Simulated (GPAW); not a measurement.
Runs of GPAW 26.7.0 on MnNi3. Symmetry: Pm-3m, No. 221, cubic system. Conventional cell: a = 3.593 Å, b = 3.593 Å, c = 3.593 Å, α = 90.00°, β = 90.00°, γ = 90.00°. Ni (site symmetry 4/mmm) is surrounded by 8 Ni at 2.54 Å and 4 Mn at 2.54 Å. Mn (site symmetry m-3m) has 12 Ni at 2.54 Å as nearest neighbours. 

```tsv
cell	target pressure	gap on the mesh (eV)	pressure (GPa)	moment (μB)
relaxed to 30 GPa	30 GPa	none	30.0	(a)
relaxed to 10 GPa	10 GPa	none	10.0	(b)
relaxed to 2 GPa	2 GPa	none	1.9	4.41
relaxed to 20 GPa	20 GPa	none	20.0	3.97
relaxed to 5 GPa	5 GPa	none	4.8	4.33
relaxed	-	none	-0.1	4.47
```

Alike in all rows: task relaxation of cell and atoms; level PBEsol; potentials or basis PAW data sets generated in the run's folder for this functional, pw; spin collinear, ferromagnetic start; k mesh 6 × 6 × 6; cutoff (eV) 600; smearing fermi-dirac 0.05 eV.

Question: Fill in the values left out.

Answer: (a) 3.79; (b) 4.19.

Caveats: each step starts from the last one's moments, so a moment once lost doesn't come back; the stock nickel data set gives pressures a few GPa off other programs; the real-space grid changes only in steps as the cell moves.

A gap of «none» marks a metal or a gap under the smearing width.

Cost: 6 timed runs behind this (PBEsol cell relaxation; inputs of 4 atoms) took 4.4 to 5.4 min of wall time each (median 4.9 min), on one thread of Arm Neoverse V2. The hosts were shared with other jobs, which can slow a run.
